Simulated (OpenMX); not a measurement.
# NbIr (P4/mmm) in OpenMX: settings compared, part 2 of 2

OpenMX 3.8.5.

## 3. Single point, PBE+D3

File run.py:

```python
from ase.io import read
from ase.calculators.openmx import OpenMX
from ase.calculators.mixing import SumCalculator
from dftd3.ase import DFTD3

atoms = read('NbIr.cif')

def calculator():
    omx = OpenMX(
        label='NbIr',
        command='openmx',
        nohup=True,
        xc='GGA-PBE',
        kpts=(7, 7, 5),
        system_currentdirectory='./',
        data_path='./DFT_DATA13',
        level_of_fileout=0,
        definition_of_atomic_species=[['Ir', 'Ir7.0-s3p2d2f1', 'Ir_PBE13'], ['Nb', 'Nb7.0-s3p2d2', 'Nb_PBE13']],
        atoms_speciesandcoordinates_unit='Ang',
        atoms_speciesandcoordinates=[['1', 'Ir', '0', '0', '0', 7.5, 7.5], ['2', 'Nb', '0', '0', '0', 6.5, 6.5]],
        scf_spinpolarization='off',
        scf_electronictemperature=580.226,
        scf_energycutoff=400.0,
        scf_maxiter=100,
        scf_eigenvaluesolver='band',
        scf_mixing_type='rmm-diisk',
        scf_init_mixing_weight=0.05,
        scf_min_mixing_weight=0.001,
        scf_max_mixing_weight=0.3,
        scf_mixing_history=25,
        scf_mixing_startpulay=8,
        scf_criterion=1e-08,
    )
    return SumCalculator([omx, DFTD3(method='pbe', damping='d3zero')])

atoms.calc = calculator()
print('stress_eV_A3', atoms.get_stress().round(8).tolist())
print('forces_eV_A', atoms.get_forces().round(6).tolist())
print('energy_eV', round(atoms.get_potential_energy(), 6))
print('dispersion_eV', round(atoms.calc.mixer.calcs[1].get_potential_energy(atoms), 6))
```

File NbIr.cif:

```cif
data_NbIr
_cell_length_a 2.85034744
_cell_length_b 2.85034744
_cell_length_c 3.86100000
_cell_angle_alpha 90.00000000
_cell_angle_beta 90.00000000
_cell_angle_gamma 90.00000000
_space_group_name_H-M_alt 'P1'
_space_group_name_Hall 'P 1'
_space_group_IT_number 1
loop_
_space_group_symop_operation_xyz
'x,y,z'
loop_
_atom_site_label
_atom_site_type_symbol
_atom_site_symmetry_multiplicity
_atom_site_Wyckoff_symbol
_atom_site_fract_x
_atom_site_fract_y
_atom_site_fract_z
_atom_site_occupancy
Ir1 Ir 1 a 0.0000000000 0.0000000000 0.0000000000 1
Nb1 Nb 1 a 0.5000000000 0.5000000000 0.5000000000 1
```

Potentials or basis: OpenMX 2013 PBE set, Ir7.0-s3p2d2f1, Nb7.0-s3p2d2, grid cutoff 400 Ry.

Launch:

```bash
python run.py > run.log
```

Output:

```text
Required cutoff energy (Ryd) for 3D-grids = 400.0000
      Used cutoff energy (Ryd) for 3D-grids = 416.7183, 416.7183, 375.4287
  Num. of grids of a-, b-, and c-axes = 35, 35, 45

  Num.Grid1.    35
  Num.Grid2.    35
  Num.Grid3.    45

  Cell_Volume =    211.685890094724 (Bohr^3)
  GridVol     =      0.003840106850 (Bohr^3)
  Cell vectors (bohr) of the grid cell (gtv)
    gtv_a =  0.153896446681,  0.000000000000,  0.000000000000
    gtv_b =  0.000000000000,  0.153896446681,  0.000000000000
    gtv_c =  0.000000000000,  0.000000000000,  0.162138489820
    |gtv_a| =  0.153896446681
    |gtv_b| =  0.153896446681
    |gtv_c| =  0.162138489820

***********************************************************

***********************************************************
                  SCF history at MD= 1
***********************************************************

   SCF=   1  NormRD=  1.000000000000  Uele= -29.637003674983
   SCF=   2  NormRD=  0.764864152200  Uele= -29.668699833473
   SCF=   3  NormRD=  0.647739806048  Uele= -29.736819016371
   SCF=   4  NormRD=  0.414879411692  Uele= -29.886525953579
   SCF=   5  NormRD=  0.266896832614  Uele= -29.977755978015
   SCF=   6  NormRD=  0.180017778963  Uele= -30.020592013898
   SCF=   7  NormRD=  0.120937072899  Uele= -30.048975074090
   SCF=   8  NormRD=  0.084037383732  Uele= -30.060783886163
   SCF=   9  NormRD=  0.142264821249  Uele= -30.091403137609
   SCF=  10  NormRD=  0.004315832428  Uele= -30.080749095234
   SCF=  11  NormRD=  0.001304176882  Uele= -30.079422212423
   SCF=  12  NormRD=  0.000132542092  Uele= -30.079446594018
   SCF=  13  NormRD=  0.000015757082  Uele= -30.079445594425
   SCF=  14  NormRD=  0.000001424794  Uele= -30.079443384472
   SCF=  15  NormRD=  0.000000327075  Uele= -30.079443355444
   SCF=  16  NormRD=  0.000000088241  Uele= -30.079443351983

***********************************************************
        Total energy (Hartree) at MD = 1
***********************************************************

  Uele.        -30.079443351983

  Ukin.         47.441078549965
  UH0.       -2182.176784948888
  UH1.           0.007340836942
  Una.         -50.722829632299
  Unl.          -4.484293894076
  Uxc0.        -11.588546734492
  Uxc1.        -11.588546734492
  Ucore.      2074.259533881730
  Uhub.          0.000000000000
  Ucs.           0.000000000000
  Uzs.           0.000000000000
  Uzo.           0.000000000000
  Uef.           0.000000000000
  UvdW           0.000000000000
  Utot.       -138.853048675611

  Note:
[... 19 lines left out ...]
  (see also PRB 72, 045121(2005) for the energy contributions)

  Chemical potential (Hartree)      -0.243373461637

***********************************************************
           Eigenvalues (Hartree) of SCF KS-eq.
***********************************************************

   Chemical Potential (Hatree) =  -0.24337346163683
   Number of States            =  27.99999999999997
   Eigenvalues
              Up-spin           Down-spin

   kloop=0
   k1=  -0.42857 k2=  -0.42857 k3=  -0.40000

    1   -2.25162320526869  -2.25162320526869
    2   -2.04616725183064  -2.04616725183064
    3   -2.04613009209031  -2.04613009209031
    4   -2.04135359520079  -2.04135359520079
    5   -1.39436729807124  -1.39436729807124
    6   -1.39435419831200  -1.39435419831200
[... 13 lines left out ...]
   20    0.12921604094429   0.12921604094429
   21    0.15337458805538   0.15337458805538
   [... 24 higher levels ...]

   kloop=1
   k1=  -0.42857 k2=  -0.42857 k3=  -0.20000

    1   -2.25159238197959  -2.25159238197959
    2   -2.04676761186354  -2.04676761186354
    3   -2.04674616274232  -2.04674616274232
    4   -2.04179818869107  -2.04179818869107
    5   -1.39430025711274  -1.39430025711274
    6   -1.39412953485015  -1.39412953485015
[... 13 lines left out ...]
   20    0.08331571207811   0.08331571207811
   21    0.20726136073344   0.20726136073344
   [... 24 higher levels ...]

   [... 120 further k-points ...]

   kloop=122
   k1=   0.00000 k2=  -0.00000 k3=   0.00000

    1   -2.25935585395115  -2.25935585395115
    2   -2.04383521599931  -2.04383521599931
    3   -2.03818460483005  -2.03818460483005
    4   -2.03818439757814  -2.03818439757814
    5   -1.38463344516351  -1.38463344516351
    6   -1.36470915679911  -1.36470915679911
[... 13 lines left out ...]
   20    0.21450182984716   0.21450182984716
   21    0.21450380108599   0.21450380108599
   [... 24 higher levels ...]

***********************************************************
                   Mulliken populations
***********************************************************

  Total spin moment (muB)   0.000000000

                    Up spin      Down spin     Sum           Diff
      1   Ir      7.565863094  7.565863094  15.131726188   0.000000000
      2   Nb      6.434136906  6.434136906  12.868273812   0.000000000

 Sum of MulP: up   =    14.00000 down          =    14.00000
              total=    28.00000 ideal(neutral)=    28.00000

  Decomposed Mulliken populations

    1   Ir          Up spin      Down spin     Sum           Diff
            multiple
  s           0    0.351580937  0.351580937   0.703161874   0.000000000
   sum over m      0.351580937  0.351580937   0.703161874   0.000000000
  s           1    0.002598117  0.002598117   0.005196233   0.000000000
   sum over m      0.002598117  0.002598117   0.005196233   0.000000000
  s           2    0.005750206  0.005750206   0.011500413   0.000000000
   sum over m      0.005750206  0.005750206   0.011500413   0.000000000
   sum over m+mul  0.359929260  0.359929260   0.719858520   0.000000000
  px          0    0.996511253  0.996511253   1.993022506   0.000000000
  py          0    0.996511254  0.996511254   1.993022509   0.000000000
  pz          0    0.997331176  0.997331176   1.994662352   0.000000000
   sum over m      2.990353683  2.990353683   5.980707366   0.000000000
  px          1    0.140834660  0.140834660   0.281669320   0.000000000
  py          1    0.140835620  0.140835620   0.281671241   0.000000000
  pz          1    0.113449372  0.113449372   0.226898744   0.000000000
   sum over m      0.395119652  0.395119652   0.790239304   0.000000000
   sum over m+mul  3.385473335  3.385473335   6.770946670   0.000000000
  d3z^2-r^2   0    0.713648901  0.713648901   1.427297803   0.000000000
  dx^2-y^2    0    0.679448578  0.679448578   1.358897156   0.000000000
  dxy         0    0.808265666  0.808265666   1.616531332   0.000000000
  dxz         0    0.763337883  0.763337883   1.526675765   0.000000000
  dyz         0    0.763338293  0.763338293   1.526676586   0.000000000
   sum over m      3.728039321  3.728039321   7.456078643   0.000000000
  d3z^2-r^2   1   -0.005379921 -0.005379921  -0.010759842   0.000000000
  dx^2-y^2    1   -0.003964065 -0.003964065  -0.007928131   0.000000000
  dxy         1    0.004635016  0.004635016   0.009270032   0.000000000
  dxz         1    0.002377659  0.002377659   0.004755318   0.000000000
  dyz         1    0.002377489  0.002377489   0.004754977   0.000000000
   sum over m      0.000046177  0.000046177   0.000092355   0.000000000
   sum over m+mul  3.728085499  3.728085499   7.456170997   0.000000000
  f5z^2-3r^2  0    0.015389498  0.015389498   0.030778996   0.000000000
  f5xz^2-xr^2 0    0.008812687  0.008812687   0.017625375   0.000000000
  f5yz^2-yr^2 0    0.008812797  0.008812797   0.017625594   0.000000000
  fzx^2-zy^2  0    0.023655609  0.023655609   0.047311218   0.000000000
  fxyz        0    0.003629956  0.003629956   0.007259913   0.000000000
  fx^3-3*xy^2 0    0.016037222  0.016037222   0.032074445   0.000000000
  f3yx^2-y^3  0    0.016037231  0.016037231   0.032074461   0.000000000
   sum over m      0.092375001  0.092375001   0.184750002   0.000000000
   sum over m+mul  0.092375001  0.092375001   0.184750002   0.000000000

    2   Nb          Up spin      Down spin     Sum           Diff
            multiple
  s           0    1.001956942  1.001956942   2.003913883   0.000000000
   sum over m      1.001956942  1.001956942   2.003913883   0.000000000
  s           1    0.298731940  0.298731940   0.597463880   0.000000000
   sum over m      0.298731940  0.298731940   0.597463880   0.000000000
  s           2    0.009813983  0.009813983   0.019627966   0.000000000
   sum over m      0.009813983  0.009813983   0.019627966   0.000000000
   sum over m+mul  1.310502865  1.310502865   2.621005729   0.000000000
  px          0    0.986378460  0.986378460   1.972756920   0.000000000
  py          0    0.986378508  0.986378508   1.972757017   0.000000000
  pz          0    0.985675309  0.985675309   1.971350618   0.000000000
   sum over m      2.958432277  2.958432277   5.916864555   0.000000000
  px          1    0.106825752  0.106825752   0.213651504   0.000000000
  py          1    0.106826390  0.106826390   0.213652780   0.000000000
  pz          1    0.142471462  0.142471462   0.284942924   0.000000000
   sum over m      0.356123604  0.356123604   0.712247207   0.000000000
   sum over m+mul  3.314555881  3.314555881   6.629111762   0.000000000
  d3z^2-r^2   0    0.303675334  0.303675334   0.607350669   0.000000000
  dx^2-y^2    0    0.428361104  0.428361104   0.856722208   0.000000000
  dxy         0    0.332792365  0.332792365   0.665584730   0.000000000
  dxz         0    0.382722582  0.382722582   0.765445163   0.000000000
  dyz         0    0.382723840  0.382723840   0.765447680   0.000000000
   sum over m      1.830275225  1.830275225   3.660550450   0.000000000
  d3z^2-r^2   1   -0.004185613 -0.004185613  -0.008371225   0.000000000
  dx^2-y^2    1    0.000021726  0.000021726   0.000043452   0.000000000
  dxy         1   -0.005130043 -0.005130043  -0.010260086   0.000000000
  dxz         1   -0.005951539 -0.005951539  -0.011903078   0.000000000
  dyz         1   -0.005951596 -0.005951596  -0.011903192   0.000000000
   sum over m     -0.021197065 -0.021197065  -0.042394130   0.000000000
   sum over m+mul  1.809078160  1.809078160   3.618156320   0.000000000

***********************************************************
       xyz-coordinates (Ang) and forces (Hartree/Bohr)
***********************************************************

<coordinates.forces
  2
    1    Ir     0.00000   0.00000   0.00000  -0.000110435447 -0.000110435399  0.000003807967
    2    Nb     1.42517   1.42517   1.93050  -0.000046087583 -0.000046087693  0.000003296831
coordinates.forces>

***********************************************************
       Fractional coordinates of the final structure
***********************************************************

     1     Ir     0.00000000000000   0.00000000000000   0.00000000000000
     2     Nb     0.50000000000000   0.50000000000000   0.50000000000000
```

Results:

- Free energy: -3779.6651 eV
- Pressure: 2.8 GPa
- Largest force: 0.008 eV/Å
- Band gap on the k mesh: none (metal or under the smearing width)
- Mulliken charges: Ir -0.13; Nb +0.13 e
- Dispersion energy per atom: -0.631 eV

Forces in eV/Å, atoms in the order of the input:
```
Ir  -0.006 -0.006  0.000
Nb  -0.002 -0.002  0.000
```

Caveat: Mulliken charges move with the basis; the basis of atomic orbitals isn't converged, which shifts pressures, moduli and gaps; pairwise dispersion overbinds metals, which lowers pressure and volume. Spin-orbit coupling is left out, which matters for the levels of Ir.

## 4. Single point, PBE+D3(BJ)

Edit run.py of step 3 so:

```diff
@@ -33,3 +33,3 @@
     )
-    return SumCalculator([omx, DFTD3(method='pbe', damping='d3zero')])
+    return SumCalculator([omx, DFTD3(method='pbe', damping='d3bj')])
```

NbIr.cif is that of step 3.

Launch:

```bash
python run.py > run.log
```

Results (log left out):

- Free energy: -3779.9005 eV
- Pressure: 3.0 GPa
- Largest force: 0.008 eV/Å
- Band gap on the k mesh: none (metal or under the smearing width)
- Mulliken charges: Ir -0.13; Nb +0.13 e
- Dispersion energy per atom: -0.749 eV

Forces in eV/Å, atoms in the order of the input:
```
Ir  -0.006 -0.006  0.000
Nb  -0.002 -0.002  0.000
```

Levels at points of the mesh, in eV from the Fermi level:
```csv
k point,band 11,band 12,band 13,band 14,band 15,band 16,band 17,band 18
"(0.00, 0.00, 0.00)",-2.27,-2.27,-0.97,-0.26,1.52,3.89,4.37,4.42
```

Caveat: Mulliken charges move with the basis; the basis of atomic orbitals isn't converged, which shifts pressures, moduli and gaps; pairwise dispersion overbinds metals, which lowers pressure and volume.

## 5. Single point, PBE+D4

Edit run.py of step 4 so:

```diff
@@ -3,3 +3,3 @@
 from ase.calculators.mixing import SumCalculator
-from dftd3.ase import DFTD3
+from dftd4.ase import DFTD4
 
@@ -33,3 +33,3 @@
     )
-    return SumCalculator([omx, DFTD3(method='pbe', damping='d3bj')])
+    return SumCalculator([omx, DFTD4(method='pbe')])
```

NbIr.cif is that of step 4.

Launch:

```bash
python run.py > run.log
```

Results (log left out):

```yaml
Free_energy: -3779.6779 eV
Pressure: 4.4 GPa
Largest_force: 0.008 eV/Å
Band_gap_on_the_k_mesh: none (metal or under the smearing width)
Mulliken_charges: Ir -0.13; Nb +0.13 e
Dispersion_energy_per_atom: -0.637 eV
```

Forces on the atoms (eV/Å):
```
Ir  -0.006 -0.006  0.000
Nb  -0.002 -0.002  0.000
```

Levels at points of the mesh, in eV from the Fermi level:
```tsv
k point	band 12	band 13	band 14	band 15	band 16	band 17
(0.00, 0.00, 0.00)	-2.27	-0.97	-0.26	1.52	3.89	4.37
```

Caveat: Mulliken charges move with the basis; the basis of atomic orbitals isn't converged, which shifts pressures, moduli and gaps; pairwise dispersion overbinds metals, which lowers pressure and volume.

## 6. Summary

```csv
level,gap on the mesh (eV),pressure (GPa),largest force (eV/Å)
PBE,none,11.0,0.01
PBE+D3,none,2.8,0.01
PBE+D3(BJ),none,3.0,0.01
PBE+D4,none,4.4,0.01
```

Alike in all rows: task single point; potentials or basis OpenMX 2013 PBE set, Ir7.0-s3p2d2f1, Nb7.0-s3p2d2, grid cutoff 400 Ry; no spin polarisation; cell as given; k mesh 7 × 7 × 5; smearing fermi-dirac 0.05 eV.

Caveats: the basis of atomic orbitals isn't converged, which shifts pressures, moduli and gaps; pairwise dispersion overbinds metals, which lowers pressure and volume (some runs).

Total energies depend on the potentials used, so only differences within one code and one set of settings carry meaning.
